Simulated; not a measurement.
Runs of the program on NbRh. It takes space group P4/mmm (No. 123, tetragonal). Conventional cell: a = 2.842 Å, b = 2.842 Å, c = 3.809 Å, α = 90.00°, β = 90.00°, γ = 90.00°. Around Rh (site symmetry 4/mmm) lie 8 Nb at 2.77 Å and 4 Rh at 2.84 Å. Around Nb (site symmetry 4/mmm) lie 8 Rh at 2.77 Å and 4 Nb at 2.84 Å.

| task | level | k mesh | cutoff (eV) | q mesh | points for each segment of the path | mesh quality | V0 of scaled cells (Å³/atom) | B0 (GPa) |
| --- | --- | --- | --- | --- | --- | --- | --- | --- |
| equation of state | PBE0 | 6 × 6 × 4 | 420 | - | - | coarse | (b) | 251 |
| equation of state | PBEsol | 9 × 9 × 7 | 420 | - | - | not flagged | 15.32 | 243 |
| equation of state | r2SCAN | 9 × 9 × 7 | 500 | - | - | not flagged | 15.61 | 235 |
| equation of state | LDA | 9 × 9 × 7 | 420 | - | - | not flagged | 15.01 | (a) |

Alike in all rows: potentials or basis built-in PAW; no spin polarisation; cell as given; smearing fermi-dirac 0.05 eV.

Fill in the values left out.

(a) 258; (b) 15.47.

Caveats: some runs use coarse meshes; the cell was scaled at fixed shape and fractional positions, which overstates the stiffness of a crystal with free parameters, most of all of layers and chains; the PAW data sets were made with another functional, which shifts forces and pressure a little (some runs).

Wall-clock times with 2 atoms in the input: LDA equation of state, 11 s; PBEsol equation of state, 12 s; r2SCAN equation of state, 27 s; PBE0 equation of state, 8.2 min. They ran on 2 threads of AMD EPYC (Zen 3). Each time covers all that its run computed. The hosts were shared, and the program was a development build.
